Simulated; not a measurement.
# Two inputs for AlH3O3

This input was run with an electronic-structure code:

```yaml
crystal:
  lattice:
    - [5.06349, 0.0, 0.0]
    - [0.0, 5.13972, 0.0]
    - [0.0, 0.0, 7.2556]
  atoms:
    - { symbol: Al, position: [0.7518210464, 0.4997049066, 0.0003573514] }
    - { symbol: Al, position: [0.2518210464, 0.0002950934, -0.0003573514] }
    - { symbol: Al, position: [0.2481789536, 0.9997049066, 0.4996426486] }
    - { symbol: Al, position: [0.7481789536, 0.5002950934, 0.5003573514] }
    - { symbol: H, position: [0.4648904112, 0.7974895053, 0.2533191295] }
    - { symbol: H, position: [0.9648904112, 0.7025104947, 0.7466808705] }
    - { symbol: H, position: [0.5351095888, 0.2974895053, 0.2466808705] }
    - { symbol: H, position: [0.0351095888, 0.2025104947, 0.7533191295] }
    - { symbol: H, position: [0.2859895107, 0.541746536, 0.5202612613] }
    - { symbol: H, position: [0.7859895107, 0.958253464, 0.4797387387] }
    - { symbol: H, position: [0.7140104893, 0.041746536, 0.9797387387] }
    - { symbol: H, position: [0.2140104893, 0.458253464, 0.0202612613] }
    - { symbol: H, position: [0.9195837251, 0.8310110998, 0.2014091941] }
    - { symbol: H, position: [0.4195837251, 0.6689889002, 0.7985908059] }
    - { symbol: H, position: [0.0804162749, 0.3310110998, 0.2985908059] }
    - { symbol: H, position: [0.5804162749, 0.1689889002, 0.7014091941] }
    - { symbol: O, position: [0.3674083246, 0.9630693078, 0.2500700789] }
    - { symbol: O, position: [0.8674083246, 0.5369306922, 0.7499299211] }
    - { symbol: O, position: [0.6325916754, 0.4630693078, 0.2499299211] }
    - { symbol: O, position: [0.1325916754, 0.0369306922, 0.7500700789] }
    - { symbol: O, position: [0.9154107342, 0.8217191191, 0.4409486573] }
    - { symbol: O, position: [0.4154107342, 0.6782808809, 0.5590513427] }
    - { symbol: O, position: [0.0845892658, 0.3217191191, 0.0590513427] }
    - { symbol: O, position: [0.5845892658, 0.1782808809, 0.9409486573] }
    - { symbol: O, position: [0.9264243296, 0.8192803428, 0.0640690255] }
    - { symbol: O, position: [0.4264243296, 0.6807196572, 0.9359309745] }
    - { symbol: O, position: [0.0735756704, 0.3192803428, 0.4359309745] }
    - { symbol: O, position: [0.5735756704, 0.1807196572, 0.5640690255] }
kpoints:
  mp_grid: { grid: [4, 4, 3] }
scf:
  occupations: { method: fermi_dirac, width: 0.02 }
  max_iter: 100
hamiltonian:
  xc: pbe
  pseudopotentials: { kind: paw }
output:
  forces: true
  stress: true
  populations: true
  efg:
    quadrupole_moments_barn: { Al: 0.1466, H: 0.00285783, O: -0.02558 }
    contact_densities: true
basis:
  ecutwfc: "120 eV"
```

It converged. Of its output the block on the nuclei alone is shown, without the SCF iterations, energies, forces and stress (one atom of each set):

```
--- PAW observables at the nuclei: V_zz in 10²¹ V/m², potentials from the cell's mean, atoms counted from 1 ---
  atom   1  Al V_zz =    -0.446068   η = 0.8103   by run symmetry: allowed   C_q = -1.5812 MHz
            electrostatic potential = -1228.140078 V   contact ρ = 10079.644451 e/Å³
  atom   5  H  V_zz =    +6.208295   η = 0.0597   by run symmetry: allowed   C_q = +0.4290 MHz
            electrostatic potential = -37.871256 V   contact ρ = 3.535969 e/Å³
  atom   9  H  V_zz =    +5.221815   η = 0.0588   by run symmetry: allowed   C_q = +0.3608 MHz
            electrostatic potential = -38.092010 V   contact ρ = 3.360903 e/Å³
  atom  13  H  V_zz =    +5.341564   η = 0.0644   by run symmetry: allowed   C_q = +0.3691 MHz
            electrostatic potential = -37.983047 V   contact ρ = 3.364044 e/Å³
  atom  17  O  V_zz =    +2.697008   η = 0.6815   by run symmetry: allowed   C_q = -1.6682 MHz
            electrostatic potential = -590.912332 V   contact ρ = 2174.309916 e/Å³
  atom  21  O  V_zz =    +1.967456   η = 0.7392   by run symmetry: allowed   C_q = -1.2169 MHz
            electrostatic potential = -591.165995 V   contact ρ = 2174.664331 e/Å³
  atom  25  O  V_zz =    +2.154178   η = 0.8386   by run symmetry: allowed   C_q = -1.3324 MHz
            electrostatic potential = -591.015503 V   contact ρ = 2174.447815 e/Å³
```

**Question.** Can these gradients be trusted, and how do they compare with a run on standard settings?

**Answer.** No. Against the standard input the change is `basis.ecutwfc`: not typed → 120 eV; `scf.max_iter`: not typed → 100. A site carries the number of its first atom; V_zz in 10²¹ V/m².

```
site  V_zz standard  η standard  V_zz here  η here
  Al           0.65        0.56      -0.45    0.81
  H5           3.51        0.09       6.21    0.06
  H9           2.82        0.09       5.22    0.06
 H13           2.91        0.09       5.34    0.06
 O17          10.28        0.85       2.70    0.68
 O21           8.06        0.84       1.97    0.74
 O25           8.77        0.85       2.15    0.84
```

The largest change of V_zz along a kept axis is on O17, from 10.28 to 2.70. In per cent, |V_zz| changes by +77 to +85 on H, -76 to -74 on O (all sites that start above 0.5, bar those whose gradient vanishes or changes sign or whose main axis turns by over 40°). Where |V_zz| stays above 0.1 and the axes keep their order, η moves most on O17, from 0.85 to 0.68. On Al the largest principal value lies along another axis in the second run, so the two V_zz can't be compared directly. At these positions, which the reference run relaxed to, the changed run has forces up to 2.6 eV/Å, so its atoms aren't at their own equilibrium. Its pressure is -8 GPa, against 2 GPa in the reference run. New warnings: cutoff below recommended. The changed input holds a cutoff far too low, so its numbers aren't properties of the crystal.

Cost: of two timed runs behind this (inputs of 28 atoms), the shorter took 8.8 s of wall time and the longer 94 s, on one thread of Arm Neoverse V2. Launch command: `dft run input.yaml --threads 1 --pin off --max-ram 3072MiB --backend cpu --events-out ev --progress --plain --runs-dir out`. The hosts were shared, so the times are rough. The program was a development build.
